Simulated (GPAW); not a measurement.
# BaHCl (P4/nmm) in GPAW: convergence with k mesh

Aim: find how far k mesh must go before the results for BaHCl settle, at PBE. This setting moves, with any that are tied to it; all else stays.

Everything below comes from runs of GPAW 26.7.0. Logs are shortened: lines on timing, memory, paths and dates and some standing lists are left out, and cuts for length are marked. The log counts tension as positive stress, the text compression.

## 1. Starting point

It takes space group P4/nmm (No. 129, tetragonal). The conventional cell has a = 4.408 Å, b = 4.408 Å, c = 7.202 Å, α = 90.00°, β = 90.00°, γ = 90.00°. Ba (site symmetry 4mm) is surrounded by 4 H at 2.69 Å. Around Cl (site symmetry 4mm) lie 5 Ba at 3.13 to 3.27 Å and 4 H at 3.35 Å. Around H (site symmetry -4m2) lie 4 Ba at 2.69 Å.

## 2. With k mesh 2 × 2 × 1

File run.py:

```python
from ase import Atoms
from ase.dft.bandgap import bandgap
from ase.io import write
from ase.units import GPa
from gpaw import GPAW, PW

atoms = Atoms(['Ba', 'Ba', 'Cl', 'Cl', 'H', 'H'],
              cell=[[4.408, 0.0, 0.0],
                    [0.0, 4.408, 0.0],
                    [0.0, 0.0, 7.202]],
              scaled_positions=[[0.5, 0.0, 0.785],
                                [0.0, 0.5, 0.215],
                                [0.5, 0.0, 0.35],
                                [0.0, 0.5, 0.65],
                                [0.5, 0.5, 0.0],
                                [0.0, 0.0, 0.0]],
              pbc=True)

calc = GPAW(mode=PW(600),
            xc='PBE',
            kpts={'size': (2, 2, 1), 'gamma': True},
            occupations={'name': 'fermi-dirac', 'width': 0.05},
            nbands=33,
            convergence={'density': 1e-05, 'energy': 1e-05},
            maxiter=100,
            txt='gpaw.txt')
atoms.calc = calc
energy = atoms.get_potential_energy()
forces = atoms.get_forces()
stress = atoms.get_stress()
calc.write('gs.gpw')
write('result.traj', atoms)
print(f'Energy: {energy:.6f} eV')
print('Forces (eV/A):')
print(forces.round(4))
print('Stress (GPa):', (stress / GPa).round(3))
print('Fermi level:', round(calc.get_fermi_level(), 4), 'eV')
print(f'Gap: {bandgap(calc)[0]:.4f} eV, direct: {bandgap(calc, direct=True)[0]:.4f} eV')
```

Potentials or basis: GPAW PAW data sets (gpaw-data 1.2.1), pw.

Command:

```console
> OMP_NUM_THREADS=1 python run.py
```

It took 11 s on 1 thread of Arm Neoverse V2, shared host; peak memory 0.18 GiB.

Results:

| Quantity | Value |
| --- | --- |
| Free energy | -23.5128 eV |
| Pressure | 1.2 GPa |
| Largest force | 0.083 eV/Å |
| Band gap on the k mesh | 4.25 eV, indirect (least direct gap 4.26 eV) |

## 3. With k mesh 2 × 2 × 2

Edit run.py of step 2 so:

```diff
@@ -20,3 +20,3 @@
             xc='PBE',
-            kpts={'size': (2, 2, 1), 'gamma': True},
+            kpts={'size': (2, 2, 2), 'gamma': True},
             occupations={'name': 'fermi-dirac', 'width': 0.05},
```

Potentials or basis: GPAW PAW data sets (gpaw-data 1.2.1), pw.

Command:

```console
> OMP_NUM_THREADS=1 python run.py
```

Run time: 18 s. Hardware: 1 thread of Arm Neoverse V2, shared host; peak memory 0.19 GiB.

Results:

| Property | Result |
| --- | --- |
| Free energy | -23.6251 eV |
| Pressure | 0.7 GPa |
| Largest force | 0.368 eV/Å |
| Band gap on the k mesh | 3.30 eV, direct |

## 4. With k mesh 3 × 3 × 2

Edit run.py of step 3 so:

```diff
@@ -20,3 +20,3 @@
             xc='PBE',
-            kpts={'size': (2, 2, 2), 'gamma': True},
+            kpts={'size': (3, 3, 2), 'gamma': True},
             occupations={'name': 'fermi-dirac', 'width': 0.05},
```

Command:

```console
> OMP_NUM_THREADS=1 python run.py
```

Wall time 18 s (1 thread of Arm Neoverse V2, shared host); peak memory 0.19 GiB.

What came out:

* Free energy: -23.6100 eV
* Pressure: 0.8 GPa
* Largest force: 0.373 eV/Å
* Band gap on the k mesh: 3.29 eV, direct

## 5. With k mesh 4 × 4 × 3

Edit run.py of step 4 so:

```diff
@@ -20,3 +20,3 @@
             xc='PBE',
-            kpts={'size': (3, 3, 2), 'gamma': True},
+            kpts={'size': (4, 4, 3), 'gamma': True},
             occupations={'name': 'fermi-dirac', 'width': 0.05},
```

Command:

```console
> OMP_NUM_THREADS=1 python run.py
```

Wall time 32 s (1 thread of Arm Neoverse V2, shared host); peak memory 0.21 GiB.

The run converged. Its results:

| Quantity | Value |
| --- | --- |
| Free energy | -23.6148 eV |
| Pressure | 0.8 GPa |
| Largest force | 0.377 eV/Å |
| Band gap on the k mesh | 3.49 eV, indirect (least direct gap 3.57 eV) |

## 6. With k mesh 5 × 5 × 3

Edit run.py of step 5 so:

```diff
@@ -20,3 +20,3 @@
             xc='PBE',
-            kpts={'size': (4, 4, 3), 'gamma': True},
+            kpts={'size': (5, 5, 3), 'gamma': True},
             occupations={'name': 'fermi-dirac', 'width': 0.05},
```

Potentials or basis: GPAW PAW data sets (gpaw-data 1.2.1), pw.

Command:

```console
> OMP_NUM_THREADS=1 python run.py
```

Wall time 32 s (1 thread of Arm Neoverse V2, shared host); peak memory 0.21 GiB.

Results (log left out):

| Quantity | Value |
| --- | --- |
| Free energy | -23.6151 eV |
| Pressure | 0.8 GPa |
| Largest force | 0.377 eV/Å |
| Band gap on the k mesh | 3.50 eV, indirect (least direct gap 3.57 eV) |

## 7. With k mesh 6 × 6 × 4

Edit run.py of step 6 so:

```diff
@@ -20,3 +20,3 @@
             xc='PBE',
-            kpts={'size': (5, 5, 3), 'gamma': True},
+            kpts={'size': (6, 6, 4), 'gamma': True},
             occupations={'name': 'fermi-dirac', 'width': 0.05},
```

Command:

```console
> OMP_NUM_THREADS=1 python run.py
```

Wall time 75 s (1 thread of Arm Neoverse V2, shared host); peak memory 0.28 GiB.

Results (log left out):

```
Free energy            : -23.6151 eV
Pressure               : 0.8 GPa
Largest force          : 0.377 eV/Å
Band gap on the k mesh : 3.29 eV, direct
```

## 8. With k mesh 7 × 7 × 4

Edit run.py of step 7 so:

```diff
@@ -20,3 +20,3 @@
             xc='PBE',
-            kpts={'size': (6, 6, 4), 'gamma': True},
+            kpts={'size': (7, 7, 4), 'gamma': True},
             occupations={'name': 'fermi-dirac', 'width': 0.05},
```

Command:

```console
> OMP_NUM_THREADS=1 python run.py
```

It took 75 s on 1 thread of Arm Neoverse V2, shared host; peak memory 0.28 GiB.

The run converged. Its results:

```yaml
Free_energy: -23.6151 eV
Pressure: 0.8 GPa
Largest_force: 0.377 eV/Å
Band_gap_on_the_k_mesh: 3.29 eV, direct
```

## 9. With k mesh 8 × 8 × 5

Edit run.py of step 8 so:

```diff
@@ -20,3 +20,3 @@
             xc='PBE',
-            kpts={'size': (7, 7, 4), 'gamma': True},
+            kpts={'size': (8, 8, 5), 'gamma': True},
             occupations={'name': 'fermi-dirac', 'width': 0.05},
```

Potentials or basis: GPAW PAW data sets (gpaw-data 1.2.1), pw.

Command:

```console
> OMP_NUM_THREADS=1 python run.py
```

gpaw.txt:

```text
__  _  _
 | _ |_)|_||  |
 |__||  | ||/\| - 26.7.0

Input parameters:
  mode=PW(ecut=600.0),
  convergence={'density': 1e-05, 'energy': 1e-05},
  kpts=MonkhorstPack(size=(8, 8, 5), gamma=True),
  maxiter=100,
  nbands=33,
  occupations=Occupations(name='fermi-dirac', width=0.05),
  xc=XC(name='PBE')

Diagonalizing LCAO Hamiltonian
Converting LCAO to pw mode
    .----------.
   /|          |
  / |          |
 *  |          |
 |  |          |
 |Cl| Ba       |
 |  |          |
 |  |          |
 |  |          |
 |Ba.-Cl-------.
 | /          /
 |/     H    /
 H----------*

Atoms  # Å, Bohr magnetons
|   | symbol |        x |        y |        z |    initial magnetic moments |
|---|--------|----------|----------|----------|-----------------------------|
| 0 |     Ba | 2.204000 | 0.000000 | 5.653570 | ( 0.0000,  0.0000,  0.0000) |
| 1 |     Ba | 0.000000 | 2.204000 | 1.548430 | ( 0.0000,  0.0000,  0.0000) |
| 2 |     Cl | 2.204000 | 0.000000 | 2.520700 | ( 0.0000,  0.0000,  0.0000) |
| 3 |     Cl | 0.000000 | 2.204000 | 4.681300 | ( 0.0000,  0.0000,  0.0000) |
| 4 |      H | 2.204000 | 2.204000 | 0.000000 | ( 0.0000,  0.0000,  0.0000) |
| 5 |      H | 0.000000 | 0.000000 | 0.000000 | ( 0.0000,  0.0000,  0.0000) |

Unit cell  # Å
| periodic |        x |        y |        z |  lengths |    angles |
|----------|----------|----------|----------|----------|-----------|
|      yes | 4.408000 | 0.000000 | 0.000000 | 4.408000 | 90.000000 |
|      yes | 0.000000 | 4.408000 | 0.000000 | 4.408000 | 90.000000 |
|      yes | 0.000000 | 0.000000 | 7.202000 | 7.202000 | 90.000000 |

Number of symmetries: 8
Symmetry operations  # r_c * U_cc + t_c -> r_c
|   | kind |            matrix            |
|---|------|------------------------------|
| 0 |  E   |  1, 0, 0,  0, 1, 0,  0, 0, 1 |
| 1 |  σ   |  1, 0, 0,  0,-1, 0,  0, 0, 1 |
| 2 |  C2  |  0, 1, 0,  1, 0, 0,  0, 0,-1 |
| 3 |  S4  |  0, 1, 0, -1, 0, 0,  0, 0,-1 |
| 4 |  S4  |  0,-1, 0,  1, 0, 0,  0, 0,-1 |
| 5 |  C2  |  0,-1, 0, -1, 0, 0,  0, 0,-1 |
| 6 |  σ   | -1, 0, 0,  0, 1, 0,  0, 0, 1 |
| 7 |  C2  | -1, 0, 0,  0,-1, 0,  0, 0, 1 |

BZ-sampling:
  Number of BZ points: 320
  Number of IBZ points: 45

  Monkhorst-Pack size: [8, 8, 5]
  Monkhorst-Pack shift: [0.0625, 0.0625, 0.0]

K-points  # in reciprocal-cell coordinates
|     |                                coordinates |     weight |
|-----|--------------------------------------------|------------|
|   0 | (  0.00000000,   0.00000000,   0.00000000) | 0.00312500 |
|   1 | (  0.00000000,   0.00000000,   0.20000000) | 0.00625000 |
|   2 | (  0.00000000,   0.00000000,   0.40000000) | 0.00625000 |
|   3 | (  0.12500000,   0.00000000,   0.00000000) | 0.01250000 |
|   4 | (  0.12500000,   0.00000000,   0.20000000) | 0.02500000 |
|   5 | (  0.12500000,   0.00000000,   0.40000000) | 0.02500000 |
|   6 | (  0.12500000,   0.12500000,   0.00000000) | 0.01250000 |
|   7 | (  0.12500000,   0.12500000,   0.20000000) | 0.02500000 |
|   8 | (  0.12500000,   0.12500000,   0.40000000) | 0.02500000 |
|   9 | (  0.25000000,   0.00000000,   0.00000000) | 0.01250000 |
| ... |                                            |            |
|  44 | (  0.50000000,   0.50000000,   0.40000000) | 0.00625000 |

Plane wave coefficients: 4696
Cutoff: 600.0 eV

Spin-components: 1 (collinear spins)
Bands:           33
Projectors:      28
Spin-degeneracy: 2
Datatype:        complex128

Parallelization:
  kpt:    1
  domain: 1
  band:   1

Density:
  Valence electrons: 36.0
  Components: 1
  Grid points: [25 25 42]
  Charge: 0.0  # |e|

Potential:
  Grid points: [25 25 42]

species:
  Ba:
    name:    Barium
    Z:       56.0
    valence: 10
    core:    46
    charge:  0.0  # [|e|]
    compensation charges:
      type: gauss
      rc: 0.37  # [Å]
      lmax: 2
    cutoffs:
      filter: 2.06  # [Å]
      core: 2.33  # [Å]
    projectors
    | kind |    occ | energy [eV] | rcut [Å] |
    |------|--------|-------------|----------|
    |   5s |  2.000 |     -33.644 |    1.164 |
    |   6s |  2.000 |      -3.229 |    1.164 |
    |   5p |  6.000 |     -18.744 |    1.164 |
    |    p |        |       0.000 |    1.164 |
    |    d |        |       0.000 |    1.164 |
    |    d |        |      27.211 |    1.164 |

    Using partial waves for Ba as LCAO basis

  Cl:
    name:    Chlorine
    Z:       17.0
    valence: 7
    core:    10
    charge:  0.0  # [|e|]
    compensation charges:
      type: gauss
      rc: 0.25  # [Å]
      lmax: 2
    cutoffs:
      filter: 1.40  # [Å]
      core: 1.49  # [Å]
    projectors
    | kind |    occ | energy [eV] | rcut [Å] |
    |------|--------|-------------|----------|
    |   3s |  2.000 |     -20.689 |    0.794 |
    |   3p |  5.000 |      -8.594 |    0.794 |
    |    s |        |       6.523 |    0.794 |
    |    p |        |      18.617 |    0.794 |
    |    d |        |       0.000 |    0.794 |

    Using partial waves for Cl as LCAO basis

  H:
    name:    Hydrogen
    Z:       1.0
    valence: 1
    core:    0
    charge:  0.0  # [|e|]
    compensation charges:
      type: gauss
      rc: 0.15  # [Å]
      lmax: 2
    cutoffs:
      filter: 0.85  # [Å]
      core: 0.53  # [Å]
    projectors
    | kind |    occ | energy [eV] | rcut [Å] |
    |------|--------|-------------|----------|
    |   1s |  1.000 |      -6.494 |    0.476 |
    |    s |        |      20.717 |    0.476 |
    |    p |        |       0.000 |    0.476 |

    Using partial waves for H as LCAO basis

Reference energy: -467690.564138  # eV

eigensolver:
  PPCG
  Converge bands: occupied
  niter=2

density mixing:
  MSR1-Mixer
  Pratt-step length: 0.05
  Maximum mixing coefficient: 0.75
  Old densities: 10
  SVD Regularization: 0.005
  Good broyden scale: 1.0
  Trust region scale: 1.0
  Backstep threshold: 4.0
  History deletion threshold: 6.0
  Fourier metric: weight=20.0, sigma=0.015

occupation numbers:
  Fermi-Dirac:
    width: 0.0500  # eV

poisson solver:
  ecut: 4800.0  # eV

xc functional:
  name: PBE with 2 nearest neighbor stencil

convergence criteria:
- Maximum integral of absolute [dens]ity change: 1e-05 electrons / valence electron
- Maximum [total energy] change in last 3 cyles: 1e-05 eV / valence electron
- Maximum integral of absolute [eigenst]ate change: 4e-08 eV^2 / valence electron
maximum number of iterations: 100

SCF iterations
|iter     | |      energy | eigst |  dens |
|---------|-|-------------|-------|-------|
|iter:   1| |  -25.001433 | -0.11 |       |
|iter:   2| |  -24.785270 | -2.13 | -1.12 |
|iter:   3| |  -23.603777 | -1.73 | -1.16 |
|iter:   4| |  -23.609286 | -2.82 | -1.69 |
|iter:   5| |  -23.612032 | -3.69 | -2.02 |
|iter:   6| |  -23.615040 | -4.58 | -2.32 |
|iter:   7| |  -23.615088 | -6.01 | -3.28 |
|iter:   8| |  -23.615093c| -7.09 | -3.81 |
|iter:   9| |  -23.615094c| -8.13c| -4.30 |
|iter:  10| |  -23.615094c| -8.00c| -4.89 |
|iter:  11| |  -23.615094c| -8.78c| -5.53c|

Converged in 11 steps
Energy contributions relative to reference atoms: (reference = -467690.564138)

Energy contributions:
  Kinetic:          23.136650
  Coulomb:         -21.704321
  Zero:             -0.041729
  External:          0.000000
  Xc:              -25.005694
  Entropy:          -0.000000
  Spinorbit:         0.000000
  ----------------------------
  Free energy:     -23.615094
  Extrapolated:    -23.615094

dipole moment: (-45.342299, -45.342299, -7.080267)  # |e|*Ang

Fermi level: 5.998
Eigenvalues  # (at kpt = [0.000, 0.000, 0.000])
| band index |      eig [eV] | occ [0-2] |
|------------|---------------|-----------|
|          0 |       -21.754 |     2.000 |
|        ... |               |           |
|         10 |         1.273 |     2.000 |
|         11 |         1.653 |     2.000 |
|         12 |         1.653 |     2.000 |
|         13 |         2.004 |     2.000 |
|         14 |         2.216 |     2.000 |
|         15 |         2.216 |     2.000 |
[... 8 lines left out ...]
|         24 |         9.891 |     0.000 |
|         25 |        10.702 |     0.000 |
|        ... |               |           |
|         32 |        15.850 |     0.000 |

Gap: 3.385 eV
Transition (v -> c):
  (s=0, k=11, n=17, [0.25, 0.00, 0.40]) -> (s=0, k=2, n=18, [0.00, 0.00, 0.40])
Direct/indirect transitions are different
Direct gap: 3.393 eV
Transition at: (s=0, k=2, n=17, [0.00, 0.00, 0.40])

Forces  # eV/Ang
|        x |       y |        z |
|----------|---------|----------|
|  0.00000 | 0.00000 |  0.37690 |  # Ba   0
|  0.00000 | 0.00000 | -0.37690 |  # Ba   1
|  0.00000 | 0.00000 | -0.09356 |  # Cl   2
|  0.00000 | 0.00000 |  0.09356 |  # Cl   3
| -0.00000 | 0.00000 |  0.00000 |  # H    4
| -0.00000 | 0.00000 |  0.00000 |  # H    5

Stress tensor  # eV/Ang^3
|         x |         y |         z |
|-----------|-----------|-----------|
| -0.003314 |  0.000000 |  0.000000 |
|  0.000000 | -0.003314 |  0.000000 |
|  0.000000 |  0.000000 | -0.007631 |

# Writing to gs.gpw (mode='')
```

Run time: 1.8 min. Hardware: 1 thread of Arm Neoverse V2, shared host; peak memory 0.34 GiB.

Results:

```
Free energy            : -23.6151 eV
Pressure               : 0.8 GPa
Largest force          : 0.377 eV/Å
Band gap on the k mesh : 3.39 eV, indirect (least direct gap 3.39 eV)
```

## 10. The series at a glance

```
   k mesh  energy less the tightest run, at zero smearing (meV/atom)  pressure (GPa)  largest force (eV/Å)  gap on the mesh (eV)  SCF cycles  CPU time (s)  peak memory (GiB)
2 × 2 × 1                                                      17.05            1.22                 0.083                 4.246          11            11               0.18
2 × 2 × 2                                                      -1.67            0.71                 0.368                 3.302          11            18               0.19
3 × 3 × 2                                                       0.85            0.79                 0.373                 3.290          11            18               0.19
4 × 4 × 3                                                       0.06            0.76                 0.377                 3.495          11            32               0.21
5 × 5 × 3                                                       0.00            0.76                 0.377                 3.498          11            32               0.21
6 × 6 × 4                                                       0.00            0.76                 0.377                 3.290          11            75               0.28
7 × 7 × 4                                                       0.00            0.76                 0.377                 3.290          11            75               0.28
8 × 8 × 5                                                       0.00            0.76                 0.377                 3.385          11           110               0.34
```

Against the tightest run, the energy stays within 1 meV/atom from 3 × 3 × 2 on; the pressure stays within 0.1 GPa from 2 × 2 × 2 on; the largest force stays within 0.005 eV/Å from 3 × 3 × 2 on. Not settled before the last step: the gap on the mesh (to 0.01 eV). Meshes of other sizes hit other points, so gaps and Fermi surfaces needn't settle smoothly. The tightest run that finished is the yardstick and may itself not be fully converged.

Caveats: spin-orbit coupling is left out, which moves the levels of the heavy elements; an odd mesh through Γ misses points on the zone boundary, where band edges often lie.
